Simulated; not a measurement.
# NiI2: a series of runs

A sequence of runs on NiI2, in the order made. Open shells can settle in several states, so each run is read by itself.

The COD entry's cell or inner coordinates are ideal or old and differ from later refinements, so a difference from it is no clean test against experiment.

Method: DFT, PAW plane waves, r2scan.

## 1. The system as given

Symmetry: R-3m, No. 166, trigonal system. The conventional cell has a = 3.892 Å, b = 3.892 Å, c = 19.634 Å, α = 90.00°, β = 90.00°, γ = 120.00°. Around Ni (site symmetry -3m) lie 6 I at 2.78 Å. Around I (site symmetry 3m) lie 3 Ni at 2.78 Å.

Coordinates:

```
CELL_PARAMETERS angstrom
3.89200 2.24705 13.08933
-1.94600 1.12352 6.54467
0.00000 -2.24705 6.54467
ATOMIC_POSITIONS crystal
Ni 0.00000 0.00000 0.00000
I 0.12500 0.25000 0.25000
I 0.37500 0.75000 0.75000
Ni 0.50000 0.00000 0.00000
I 0.62500 0.25000 0.25000
I 0.87500 0.75000 0.75000
```

## 2. A run

Contents of input.yaml:

```yaml
crystal:
  lattice:
    - [3.892, 2.24704725, 13.08933333]
    - [-1.946, 1.12352362, 6.54466667]
    - [0.0, -2.24704725, 6.54466667]
  atoms:
    - { symbol: Ni, position: [0.0, 0.0, 0.0], spin: 2.0 }
    - { symbol: I, position: [0.125, 0.25, 0.25] }
    - { symbol: I, position: [0.375, 0.75, 0.75] }
    - { symbol: Ni, position: [0.5, 0.0, 0.0], spin: 2.0 }
    - { symbol: I, position: [0.625, 0.25, 0.25] }
    - { symbol: I, position: [0.875, 0.75, 0.75] }
  symmetry: { tolerance: 0.0003 }
hamiltonian:
  xc: r2scan
  pseudopotentials: { kind: paw, paw: { folder: soft_1 } }
basis:
  ecutwfc: 500
magnetization:
  spin_polarized: true
scf:
  occupations: { method: fermi_dirac, width: 0.05 }
kpoints:
  mp_grid: { grid: [4, 7, 7], shift: [0, 0, 0] }
output:
  forces: true
  stress: true
  eigenvalues: true
```

Command:

```console
$ dft run input.yaml --threads 2 --pin off --max-ram 5632MiB --backend cpu --events-out ev --progress --plain --runs-dir out
```

The log of the run (excerpt; [...] marks lines left out):

```text
Warning: RAYON_NUM_THREADS=2 ignored (pool sized by the plan → 2); use --threads N
[...]
Pseudopotentials: kind: paw
Pseudopotential: Ni, paw, valence charge 18, recommended cutoff 500 eV (meta_gga), <dir>
Pseudopotential: I, paw, valence charge 17, recommended cutoff 500 eV (meta_gga), <dir>
Functional definition: r2SCAN
[...]
Crystal: 6 atoms, lattice volume = 171.709 Å³
Basis set: ecut = 500 eV, 4341 PW (Γ), FFT grids on a1−a2−a3, a2−a3, a3, exchange–correlation on 200×120×216 points (64 copies of the dense FFT grid, shifted against one another)
Bands: 65, of which v1, the nominal top of the filled ones, is band 52 counted from 1 (51 counted from 0)
Symmetry: 8 space group operations
Space group: R-3m (ITA 166), of the structure as read, at distance tolerance 1.7e-3 Å
Magnetic group: BNS 166.97 (UNI 1327), of the structure as read, at distance tolerance 1.7e-3 Å
k-points: 60 of 196
[...]
Starting moments: Σ|m| = 4 μB on 2 of 6 sites
[...]
SCF iter   1: F=—  HF=-41802.129287 eV  |F-HF|=—  |Δ(HF+E_count)|=         —  Δρ=1.07e-1 (↑2.38e-2 ↓1.07e-1)  dr2=3.29e1  dr2_τ=7.06e-2  dr2_m=2.93e0  M=3.277 μB ∫|m|=3.296 μB  β_m=1.00  ethr=3.10e-3  ⟨swp⟩=7.9  Hψ=33260  notcnv=0  defer=65
[...]
spin=Collinear: Kerker preconditioning applied to the charge; magnetization (m = ρ↑ − ρ↓) channel mixes plain (no charge-response kernel on spin).
[...]
SCF iter  22: F=-41804.882674 eV  HF=-41804.882674 eV  |F-HF|=1.87e-8  |Δ(HF+E_count)|=   5.87e-8  Δρ=3.19e-6 (↑5.10e-7 ↓3.19e-6)  dr2=2.62e-8  dr2_τ=5.33e-11  dr2_m=3.52e-9  M=4.000 μB ∫|m|=4.234 μB  ethr=4.63e-12  ⟨swp⟩=11.5  Hψ=37464  notcnv=0
[...]
this state was not tested for a lower state beside it, because the mixer in use, unlike msr1, does not test its closes by its own steps (another_mixer; see scf.mixing.algorithm and scf.lower_state_search)
SCF converged after 22 iterations
Magnetization: 4.0000 μB (54.0000 up, 50.0000 down)
Absolute magnetization: 4.2304 μB (∫|ρ↑−ρ↓|, with the PAW one-centre terms)
Spin contamination: 0.0131 ħ² per cell (⟨S²⟩ above its minimum at these occupations)
Per-site moments (μB) at R_I (Å): [(1.4407729052485612, 1.1465914206454921), (0.19149769929355318, 1.1465914206454928), (0.19149769929355287, 1.1465914206454921), (1.4407729052485614, 1.1465914206454926), (0.19149769929355334, 1.1465914206454928), (0.19149769929355298, 1.1465914206454926)]
Free energy (F): -41804.882674 eV
[...]
E sigma→0 (E₀):  -41804.882665 eV
Entropy (-TS):   -0.000018 eV (-0.003 meV/atom)
Fermi energy:    8.520156 eV
[...]
--- Forces (eV/Å), atoms counted from 1 ---
  atom   1  Ni     0.00000000     0.00000000     0.00000000
  atom   2  I     -0.00002510    -0.00001449     0.76492009
  atom   3  I      0.00002510     0.00001449    -0.76492009
  atom   4  Ni     0.00000000     0.00000000    -0.00000000
  atom   5  I     -0.00002510    -0.00001449     0.76492009
  atom   6  I      0.00002510     0.00001449    -0.76492009
[...]
--- Stress (GPa, compression-positive) ---
        0.985609      -0.003657      -0.000160
       -0.003657       0.989832      -0.000092
       -0.000151      -0.000087      -1.517259
  P = ⅓ Tr σ = 0.1527 GPa (1.527 kbar)
--- Band table (eV; the first three rows and the last of 120) ---
[...]
```

Run time: 2.5 min. Hardware: 2 threads of Arm Neoverse V2, shared host; peak memory 1.6 GiB.

## 3. A run

Edit input.yaml of step 2 so:

```diff
@@ -9,3 +9,3 @@
     - { symbol: I, position: [0.375, 0.75, 0.75] }
-    - { symbol: Ni, position: [0.5, 0.0, 0.0], spin: 2.0 }
+    - { symbol: Ni, position: [0.5, 0.0, 0.0], spin: -2.0 }
     - { symbol: I, position: [0.625, 0.25, 0.25] }
```

Command:

```console
$ dft run input.yaml --threads 2 --pin off --max-ram 5632MiB --backend cpu --events-out ev --progress --plain --runs-dir out
```

The log of the run (excerpt; [...] marks lines left out):

```text
Warning: RAYON_NUM_THREADS=2 ignored (pool sized by the plan → 2); use --threads N
[...]
[... 4 set-up lines as earlier in the session ...]
[...]
Crystal: 6 atoms, lattice volume = 171.709 Å³
Basis set: ecut = 500 eV, 4341 PW (Γ), FFT grids on a1−a2−a3, a2−a3, a3, exchange–correlation on 200×120×216 points (64 copies of the dense FFT grid, shifted against one another)
Bands: 65, of which v1, the nominal top of the filled ones, is band 52 counted from 1 (51 counted from 0)
Symmetry: 4 space group operations
Space group: C2/m (ITA 12), of the structure as read, at distance tolerance 1.7e-3 Å
Magnetic group: BNS 12.63 (UNI 70), of the structure as read, at distance tolerance 1.7e-3 Å
k-points: 60 of 196
[...]
Free energy (F): -41804.869385 eV
[...]
E sigma→0 (E₀):  -41804.869382 eV
Entropy (-TS):   -0.000006 eV (-0.001 meV/atom)
Fermi energy:    8.565719 eV
[...]
--- Forces (eV/Å), atoms counted from 1 ---
  atom   1  Ni     0.00000000    -0.00000000     0.00000000
  atom   2  I     -0.00388946    -0.00224558     0.71835645
  atom   3  I      0.00388946     0.00224558    -0.71835645
  atom   4  Ni     0.00000000     0.00000000     0.00000000
  atom   5  I     -0.00388946    -0.00224558     0.71835645
  atom   6  I      0.00388946     0.00224558    -0.71835645
[...]
--- Stress (GPa, compression-positive) ---
        0.907252      -0.028288       0.032865
       -0.028288       0.939917       0.018975
        0.032784       0.018928      -1.671157
  P = ⅓ Tr σ = 0.0587 GPa (0.587 kbar)
--- Band table (eV; the first three rows and the last of 120) ---
[...]
```

Run time: 78 s. Hardware: 2 threads of Arm Neoverse V2, shared host; peak memory 1.5 GiB.

## 4. Results

| step | level | volume (Å³/atom) | pressure (GPa) | largest spin moment (μB) | time |
| --- | --- | --- | --- | --- | --- |
| 2 | DFT, PAW plane waves, r2scan | 28.618 | 0.2 | 1.44 | 2.5 min |
| 3 | DFT, PAW plane waves, r2scan | 28.618 | 0.1 | 1.44 | 78 s |

Each row holds for the state that its run reached, which need not be the ground state, so the rows aren't joined into a trend here.
